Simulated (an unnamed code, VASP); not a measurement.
# InB26P26S (S_P-In_B) in two plane-wave programs

Wanted: the spread between two codes on one cell, functional and k mesh. The cell is taken from a series of runs on this material, whose earlier steps may have relaxed, scaled, displaced or heated it; both programs get it as it stands.

Main program and level: unnamed code; plane waves, with VASP 6.6.1 beside it; r2SCAN.

**1. Set-up**

The cell holds 54 atoms: 26 B, 26 P, 1 S and 1 In. Cell: a = 9.623 Å, b = 9.623 Å, c = 9.623 Å, α = 60.0°, β = 60.0°, γ = 60.0°. It derives from BP (BP (F-43m)). Nearest the centre at fractional (0.292, 0.625, 0.625): In54 at 1.06 Å, S53 at 1.27 Å, B9 at 2.53 Å, B15 at 2.53 Å, B17 at 2.53 Å, P31 at 2.81 Å, P39 at 2.81 Å, P33 at 2.82 Å. The cell carries charge +2.

Coordinates:

```xyz
54
Lattice="0.0000 6.8046 6.8046 6.8046 0.0000 6.8046 6.8046 6.8046 0.0000" Properties=species:S:1:pos:R:3 pbc="T T T"
B     6.8085    6.8045    0.0050
B     2.2672    9.0639    6.8091
B     4.5701   11.3096    6.7951
B     2.2673    6.8036    9.0697
B     4.5321    9.0665    9.0737
B     6.8094    4.5413    2.2688
B     4.5733    6.7934   11.3110
B     6.8081    2.2635    4.5457
B     9.0823   11.3007   11.3057
B    13.5994    9.0722    9.0780
B     2.2515    4.5056    2.3078
B     4.5728    6.8121    2.3109
B     2.2513    2.3047    4.5086
B     4.5312    4.5419    4.5476
B     6.7630    6.8157    4.5006
B     4.5743    2.3077    6.8172
B     6.7633    4.4957    6.8205
B     6.8025   11.3401    4.5404
B     2.2673    6.8047    4.5462
B    11.3405    9.0721   11.3370
B     9.0721   11.3455    6.8100
B     4.5277    6.8037    6.8094
B     6.7694    9.1103    6.7947
B    11.3404   11.3318    9.0778
B     6.7679    6.7933    9.1164
B     9.0793    9.1128    9.1173
P     3.4041    3.4013    3.4107
P     5.6745    5.6716    3.4118
P     7.9511    7.9379    3.3986
P     5.6747    3.4050    5.6799
P    10.4181    8.1446    5.4644
P     7.9508    3.3923    7.9435
P    10.4180    5.4547    8.1543
P    12.4846    7.9329    7.9388
P     3.3980    5.6734    5.6793
P     5.6613    7.9381    5.6888
P     7.9416   10.2186    5.6793
P     5.6619    5.6834    7.9445
P     7.7280    8.1448    8.1544
P    10.2015   10.2155    7.9392
P     7.9413    5.6734   10.2251
P    10.2012    7.9331   10.2220
P    12.4759   10.2078   10.2136
P     3.4012    7.9371    7.9432
P     5.6739   10.2058    7.9438
P     7.9416   12.4778    7.9404
P     5.6735    7.9308   10.2147
P     7.9430   10.2097   10.2167
P    10.2070   12.4878   10.2038
P     7.9412    7.9350   12.4833
P    10.2062   10.1972   12.4929
P    12.4877   12.4778   12.4834
S     7.7733    5.5029    5.5098
In    9.1154    6.8536    6.8546
```

**2. The unnamed code: single point, r2SCAN**

The unnamed code runs on its PAW soft_1 files.

A single point takes one fixed geometry, so differences don't come from the geometry; what else differs is listed under the comparison.

Contents of input.yaml:

```yaml
crystal:
  checkpoint: "../qp2_M1.relax.run"
  host: checkpoint
total_charge: 2
basis:
  ecutwfc: 500
  xc_grid: 2
hamiltonian:
  xc: r2scan
  pseudopotentials: { kind: paw, paw: { folder: soft_1 } }
kpoints:
  mp_grid: { grid: [2, 2, 2], shift: [0.5, 0.5, 0.5] }
magnetization:
  spin_polarized: true
  initial_magnetization: 1
  spin_locking: { lock_magnetization: hard }
scf:
  occupations: { method: fixed }
  max_iter: 60
output:
  forces: true
  eigenvalues: true
  charged_corrections:
    epsilon: 9.31
    static_epsilon: 9.42
    defect_position: [0.291667, 0.625, 0.625]
  eigenstates: { localisation: true }
  populations: true
  efg: {}
checkpoint:
  read: "../qp2_M1.relax.run"
  write: "../qp2_M1.point.run"
  compress: false
  write_wavefunctions: false
  write_every: 100000
```

Launch:

```
$ dft run input.yaml --threads 4 --pin off --max-ram 7536MiB --backend cpu --events-out ev --progress --plain --runs-dir out
```

Numbers of over 12 decimals in the logs are rounded to 6 here.

Log:

```text
Warning: This run holds its total moment fixed (magnetization.spin_locking.lock_magnetization: hard) and mixes its density by anderson or broyden (scf.mixing.algorithm, typed or taken by auto). Slabs with a fixed moment have converged under broyden above another state at the same moment, at the default mixing steps and at smaller ones, and under scf.lower_state_search: standard, light or off a state that such a mixer [...]
crystal.checkpoint: the structure is that of <dir>, a `relax` run, at its step 12: its result, under r2scan at a charge of 2 e; 54 atoms read, 0 with a starting moment; crystal.structure_sha256 for this input is
In: output.efg is read without spin–orbit coupling, which moves field gradients at and beside such atoms by some per cent and up to a factor of two; PAW files take it under magnetization.noncollinear and magnetization.spin_orbit
Engine: dft, aarch64-unknown-linux-gnu
Pseudopotentials: kind: paw
Pseudopotential: B, paw, valence charge 3, recommended cutoff 500 eV (meta_gga), soft_1/B.paw
Pseudopotential: P, paw, valence charge 5, recommended cutoff 500 eV (meta_gga), soft_1/P.paw
Pseudopotential: S, paw, valence charge 6, recommended cutoff 500 eV (meta_gga), soft_1/S.paw
Pseudopotential: In, paw, valence charge 13, recommended cutoff 500 eV (meta_gga), soft_1/In.paw
Functional definition: r2SCAN
  parameter k0 = 0.174
  parameter k1 = 0.065
  parameter a1 = 4.9479
  exchange = r2scan_x(k0 = k0, k1 = k1, a1 = a1)
  correlation = r2scan_c
Crystal: 54 atoms, lattice volume = 630.129 Å³
Basis set: ecut = 500 eV, 16049 PW (Γ), exchange–correlation on 144×144×144 points (8 copies of the dense FFT grid, shifted against one another)
Bands: 167, of which v1, the nominal top of the filled ones, is band 113 counted from 1 (112 counted from 0)
Symmetry: 1 space group operations
Space group: P1 (ITA 1), of the structure as read, at distance tolerance 8.6e-5 Å
Magnetic group: BNS 1.1 (UNI 1), of the structure as read, at distance tolerance 8.6e-5 Å
k-points: 4 of 8 (time reversal used)
Non-local potential: B, projectors of the file, l = 0: 2, l = 1: 2, l = 2: 1
Non-local potential: P, projectors of the file, l = 0: 2, l = 1: 2, l = 2: 1
Non-local potential: S, projectors of the file, l = 0: 2, l = 1: 2, l = 2: 1
Non-local potential: In, projectors of the file, l = 0: 2, l = 1: 2, l = 2: 2, l = 3: 1
PAW form: soft (Blöchl's): semilocal exchange-correlation on the pseudo side does not see the compensation charge
PAW frozen core: B, regenerated for the run's functional (the file was generated under x = pbe(κ = 0.804, μ = 0.219515), c = pbe(β = 0.066725))
PAW frozen core: P, regenerated for the run's functional (the file was generated under x = pbe(κ = 0.804, μ = 0.219515), c = pbe(β = 0.066725))
PAW frozen core: S, regenerated for the run's functional (the file was generated under x = pbe(κ = 0.804, μ = 0.219515), c = pbe(β = 0.066725))
PAW frozen core: In, regenerated for the run's functional (the file was generated under x = pbe(κ = 0.804, μ = 0.219515), c = pbe(β = 0.066725))
PAW one-centre angular grid: B, 302 points (default); XC on 223 of its mesh's 2233 points in the sphere
PAW one-centre angular grid: P, 302 points (default); XC on 160 Gauss nodes
PAW one-centre angular grid: S, 302 points (default); XC on 160 Gauss nodes
PAW one-centre angular grid: In, 590 points (default); XC on 160 Gauss nodes
Initial density: read from a saved state, or passed on in memory by an earlier SCF of this step, an earlier step, the calling program or the single point that the run made first
Stability of the state it starts from, as read at its close in the collinear treatment: not read, because the mixer in use, unlike msr1, does not test its closes by its own steps (another_mixer); its run was given moments
Starting moments: Σ|m| = 1 μB on 54 of 54 sites; this step starts from the density that it was given
Initial wavefunctions: those read from a saved state, or passed on in memory by an earlier step or the calling program
Functional: x = r2scan, c = r2scan; τ floored in thin density (d = 2e-4 eV/Å³)
SCF iter   1: F=—  HF=-30366.993798 eV  |F-HF|=—  |Δ(HF+E_count)|=         —  Δρ=2.27e-7 (↑2.25e-7 ↓2.27e-7)  dr2=1.37e-9  dr2_τ=6.62e-12  dr2_m=1.67e-12  M=1.000 μB ∫|m|=1.072 μB  β_m=1.20  ethr=2.01e-12  ⟨swp⟩=3.4  Hψ=3165  notcnv=0
[...]
--- Charged-cell corrections in eV (Makov–Payne, q = +2.000 e, ε = 9.310 of the electrons, 9.420 with the ions) ---
  F (periodic)     = -30366.993798  (uncorrected; the corrections below are reported, never added to it)
  E_corr1          = +1.042146  (monopole, q²α_M/2εL)
  F Makov-Payne    = n/a  (the rows are of the electrons' constant alone; dft place-levels tells what screens the charge)
  no potential alignment in this run, which stands beside a crystal: run the host's input off dft write-host-input, and read the two finished runs by dft place-levels (neither reads a slab, a wire or a sheet, whose cell leaves a vacuum)
--- Band table (eV; the first three rows and the last of 8) ---
  k-point 0 ↑: bands = [... 109 lower, 8.7934, 8.7976, 9.6783, 9.6824, 11.2412, 11.4632, 11.4699, 11.6427, ... 50 higher]
  k-point 1 ↑: bands = [... 109 lower, 8.3747, 8.6669, 8.8875, 9.3603, 11.2807, 11.9088, 12.1990, 12.2679, ... 50 higher]
  k-point 2 ↑: bands = [... 109 lower, 8.3736, 8.6626, 8.8845, 9.3643, 11.2754, 11.9091, 12.1982, 12.2581, ... 50 higher]
  k-point 3 ↓: bands = [... 109 lower, 8.4370, 8.7460, 8.9138, 9.5437, 11.2989, 11.9425, 12.2223, 12.2974, ... 50 higher]
--- Löwdin populations: 54 sites ---
  site symbol       q [e]    m [muB]
     0      B      3.6181     0.0031
     1      P      4.2400     0.0375
     2      B      3.6200     0.0041
     3      P      4.2460     0.0218
     4      B      3.6202     0.0352
     5      P      4.2772     0.0021
     6      B      3.6197     0.0039
     7      P      4.2463     0.0177
     8      B      3.6229     0.0029
     9      S      5.4141     0.0026
    10      B      3.6199     0.0075
    11      P      4.4652     0.0913
    12      B      3.6246     0.0271
    13      P      4.2774     0.0027
    14      B      3.6196     0.0082
    15      P      4.4501     0.1229
    16      B      3.5460     0.0086
    17      P      4.2684     0.0098
    18      B      3.5909     0.0052
    19      P      4.2657     0.0107
    20      B      3.6182     0.0386
    21      P      4.2773     0.0021
    22      B      3.6204     0.0079
    23      P      4.2678     0.0032
[...]
46      B      3.6187     0.0379
    47      P      4.2777     0.0029
    48      B      3.5906     0.0057
    49      P      4.2654     0.0118
    50      B      3.6242     0.0278
    51      P      4.2775     0.0029
    52      B      3.6205     0.0085
    53      P      4.2665     0.0073
  spilling = 0.008027 (of n_electrons = 225.000000)
```

Elapsed: 56 s, on 4 threads of Arm Neoverse V1, shared host; peak memory 3.1 GiB.

**3. VASP: single point, r2SCAN**

The same cell, functional and mesh now go to VASP, with its own data sets.

Lines of VASP's logs that name or quote its potential files are left out.

Contents of INCAR:

```
SYSTEM = InB26P26S
PREC = Accurate
ENCUT = 460
EDIFF = 1E-06
NELM = 200
ISMEAR = 0
SIGMA = 0.01
LREAL = Auto
ALGO = Normal
METAGGA = R2SCAN
LASPH = .TRUE.
NELECT = 225
NBANDS = 152
ISPIN = 2
MAGMOM = 0 0 0.02 0 0 0.01 0.02 0.01 0.01 0 0.03 0.01 0.03 0 0.01 0.01 0.01 0 0 0 0 0 0.02 0 0.02 0.01 0.02 0.01 0 0.01 0.04 0 0.05 0 0.01 0 0 0 0.03 0 0 0 0 0 0.02 0.01 0.02 0.01 0 0.01 0 0 0 0.03
LORBIT = 11
LWAVE = .FALSE.
LCHARG = .FALSE.
ISIF = 2
ISYM = 0
NUPDOWN = 1
GGA_COMPAT = .FALSE.
LMIXTAU = .TRUE.
KPAR = 4
```

Contents of POSCAR:

```
InB26P26S
1.0
    0.0000000000      6.8045562257      6.8045562257
    6.8045562257      0.0000000000      6.8045562257
    6.8045562257      6.8045562257      0.0000000000
B P S In
26 26 1 1
Direct
    0.0000770017      0.0006561790      0.9999211712
    0.9997585856      0.0009110747      0.3322728848
    0.9945192680      0.0040909758      0.6675367807
    0.9997724502      0.3331143623      0.0000898262
    0.9999263040      0.3335526548      0.3324927170
    0.0000563807      0.3333739689      0.6673368692
    0.9942631647      0.6680006299      0.0040943244
    0.0000767614      0.6679597335      0.3325622680
    0.9937523429      0.6677427657      0.6669957539
    0.3343943538      0.9997152526      0.9988526374
    0.3352019218      0.0039463005      0.3269405187
    0.3343460748      0.0052607346      0.6667618610
    0.3352189049      0.3273676454      0.0034790578
    0.3349455125      0.3333784946      0.3325275116
    0.3345767209      0.3268386260      0.6670554617
    0.3343818215      0.6674779877      0.0047564075
    0.3345463136      0.6677916647      0.3261404652
    0.6670574289      0.0002009969      0.9994915250
    0.6674665049      0.0006491203      0.3325555091
    0.6663605972      0.9997262429      0.6668728524
    0.6674473400      0.3333586999      0.9998852512
    0.6675964515      0.3331136103      0.3322742254
    0.6712878970      0.3272624471      0.6675670855
    0.6664110009      0.6676674872      0.9989203391
    0.6717375149      0.6680089801      0.3266014978
    0.6724001541      0.6674879073      0.6668144426
    0.2504123542      0.2508200906      0.2494449614
    0.2504897857      0.2509053934      0.5830142596
    0.2487597175      0.2506924580      0.9177998936
    0.2505793895      0.5841350687      0.2498173421
    0.2344699928      0.5685805335      0.9624611716
    0.2487343382      0.9186489979      0.2498038397
    0.2344766544      0.9638829832      0.5671499842
    0.2488838609      0.9178013678      0.9169419589
    0.5845126906      0.2501212053      0.2492546508
    0.5853152410      0.2507155928      0.5812757082
    0.5846294752      0.2500011862      0.9170930297
    0.5853428518      0.5821796674      0.2498982391
    0.6298134898      0.5685616605      0.5671491137
    0.5844015365      0.5823456704      0.9168732156
    0.5846977378      0.9179922699      0.2490642959
    0.5844563725      0.9177717944      0.5813971552
    0.5838313824      0.9171580032      0.9163035684
    0.9169579646      0.2503730802      0.2494737241
    0.9167150356      0.2507087406      0.5831329152
    0.9167847891      0.2501402578      0.9169574084
    0.9164466757      0.5847108154      0.2490732919
    0.9172832218      0.5841648641      0.5831377165
    0.9173740191      0.5821857167      0.9178371044
    0.9168213727      0.9177357495      0.2493095340
    0.9173183064      0.9186411161      0.5812609765
    0.9165534434      0.9180183015      0.9171852336
    0.2380312354      0.5716884188      0.5706812184
    0.3374795856      0.6698816167      0.6697260743
```

Contents of KPOINTS:

```
Points of the shifted mesh
8
Reciprocal
 0.2500000000  0.2500000000  0.2500000000 1
 0.2500000000  0.2500000000  0.7500000000 1
 0.2500000000  0.7500000000  0.2500000000 1
 0.2500000000  0.7500000000  0.7500000000 1
 0.7500000000  0.2500000000  0.2500000000 1
 0.7500000000  0.2500000000  0.7500000000 1
 0.7500000000  0.7500000000  0.2500000000 1
 0.7500000000  0.7500000000  0.7500000000 1
```

The projector-augmented-wave data sets are B, P, S and In_d (PBE family, release 64).

Launch:

```
$ mpirun -np 8 vasp_std
```

Log:

```text
[banner, memory and clock lines left out]
running    8 mpi-ranks, on    1 nodes
[...]
|                                                                             |
|           W    W    AA    RRRRR   N    N  II  N    N   GGGG   !!!           |
|           W    W   A  A   R    R  NN   N  II  NN   N  G    G  !!!           |
|           W    W  A    A  R    R  N N  N  II  N N  N  G       !!!           |
|           W WW W  AAAAAA  RRRRR   N  N N  II  N  N N  G  GGG   !            |
|           WW  WW  A    A  R   R   N   NN  II  N   NN  G    G                |
|           W    W  A    A  R    R  N    N  II  N    N   GGGG   !!!           |
|                                                                             |
|     For optimal performance we recommend to set                             |
|       NCORE = 2 up to number-of-cores-per-socket                            |
|     NCORE specifies how many cores store one orbital (NPAR=cpu/NCORE).      |
|     This setting can greatly improve the performance of VASP for DFT.       |
[...]
DAV:   5    -0.543682940418E+03   -0.25162E+00   -0.25113E+00  7216   0.403E+00BRMIX: very serious problems
 the old and the new charge density differ
 old charge density:   227.00000 new  225.00000
BRMIX: very serious problems
 the old and the new charge density differ
 old charge density:   227.00000 new  225.00000
BRMIX: very serious problems
 the old and the new charge density differ
 old charge density:   227.00000 new  225.00000
BRMIX: very serious problems
 the old and the new charge density differ
 old charge density:   227.00000 new  225.00000
    0.436E+01
DAV:   6    -0.513785393749E+03    0.29898E+02   -0.27295E+01  7176   0.258E+01    0.254E+01
DAV:   7    -0.484919533371E+03    0.28866E+02   -0.85490E+00  6384   0.744E+00    0.679E+00
DAV:   8    -0.491688008728E+03   -0.67685E+01   -0.95307E+00  5288   0.817E+00    0.321E+00
DAV:   9    -0.492352150409E+03   -0.66414E+00   -0.87824E-01  5744   0.334E+00    0.223E+00
[...]
DAV:  17    -0.492355555394E+03   -0.87653E-04   -0.44577E-05  5360   0.214E-02    0.689E-03
DAV:  18    -0.492355553321E+03    0.20733E-05   -0.72155E-06  5952   0.769E-03    0.343E-03
DAV:  19    -0.492355554064E+03   -0.74309E-06   -0.10505E-06  3520   0.363E-03
   1 F= -.49235555E+03 E0= -.49235553E+03  d E =-.470653E-04  mag=     1.0000
```

Hardware: 8 MPI ranks of Intel Xeon Platinum 8488C (Sapphire Rapids), shared host.

OUTCAR, selected parts (step 3):

```text
  FREE ENERGIE OF THE ION-ELECTRON SYSTEM (eV)
  ---------------------------------------------------
  free  energy   TOTEN  =      -492.3555540637 eV

  energy  without entropy=     -492.3555069983  energy(sigma->0) =     -492.35553053

 magnetization (x)
# of ion       s       p       d       tot
------------------------------------------
    1       -0.000   0.003   0.000   0.003
    2        0.000   0.002   0.000   0.002
    3        0.002   0.028   0.000   0.030
    4        0.000   0.003   0.000   0.003
    5       -0.000   0.004   0.000   0.004
    6        0.000   0.005   0.000   0.005
    7        0.001   0.016   0.000   0.017
    8        0.000   0.005   0.000   0.005
    9        0.001   0.005   0.000   0.006
   10        0.000   0.003   0.000   0.003
   11        0.002   0.029   0.000   0.031
   12        0.000   0.008   0.000   0.008
   13        0.002   0.029   0.000   0.031
[...]
--------------------------------------------------
tot          0.028   0.656   0.011   0.694

[... 1 further part left out ...]
```

The run ends at a pressure of -0.55 GPa, with forces up to 0.092 eV/Å.

**4. Comparison**

Known differences besides the potentials themselves: VASP starts from the moments at which the unnamed code ended; VASP keeps PBE cores, the unnamed code makes them for the functional; fixed occupations in the unnamed code, narrow Gaussian smearing in VASP; the cutoff is 500 eV in the unnamed code and 460 eV in VASP (PREC = Accurate, projectors in real space); site moments are counted in spheres of each program's own size. Total energies have different zeros and are not compared.

The two programs side by side:

```
                             quantity  unnamed  VASP  difference
total moment, fixed by the input (μB)    1.00  1.00        0.00
                  moment on In54 (μB)    0.03  0.09       -0.06
                   moment on P33 (μB)    0.05  0.07       -0.03
```

Forces on 7 of the 54 atoms, those with the largest forces and the largest differences (eV/Å; atoms numbered as in POSCAR):

| atom | unnamed code x, y, z | VASP x, y, z |
| --- | --- | --- |
| B3 | 0.006, -0.006, 0.001 | 0.028, -0.053, -0.030 |
| B11 | 0.003, -0.006, 0.002 | 0.020, -0.064, 0.017 |
| B23 | 0.004, -0.002, 0.004 | 0.051, -0.040, -0.027 |
| P31 | -0.005, 0.007, -0.002 | -0.061, -0.052, 0.044 |
| P33 | -0.007, 0.006, -0.001 | -0.027, 0.073, 0.004 |
| P41 | 0.000, 0.000, -0.002 | -0.026, 0.056, -0.008 |
| P45 | -0.003, 0.002, -0.001 | -0.051, 0.052, 0.047 |

The forces differ by 20 meV/Å r.m.s., where the r.m.s. force is 0.003 eV/Å in the unnamed code and 0.021 eV/Å in VASP: the atoms lie near their places of rest in the unnamed code, so a percentage would say little (all taken over all components). The cell carries a charge of +2 e against a uniform background, so its pressure also hangs on how the neutralising background is counted, and in a defect's cell a gap may be the spacing between its levels.

**5. Summary of results**

```json
{"r.m.s. force difference (single point, r2SCAN)": "20 meV/Å"}
```

**Reading.** The r.m.s. force difference is 20 meV/Å (single point, r2SCAN), beyond the 12 meV/Å picked in this series as the mark of a large difference. What causes the difference of the single point, r2SCAN pair stays open here. How closely two codes agree says nothing of how well the functional describes the real material.

[Lines on the potential files, build, host, timing and source positions are cut from VASP's logs without a mark.]

[Logs are printed without paths, hosts, clocks, repeated set-up lines and the standing remarks that a program may print on its own settings, such as how far it seeks lower states.]

[Hosts, paths, dates, database ids (printed as entryN), source tags and the programs' standing remarks are cut or masked in the printed files.]

[VASP runs that did not converge can be left out without a line of their own.]
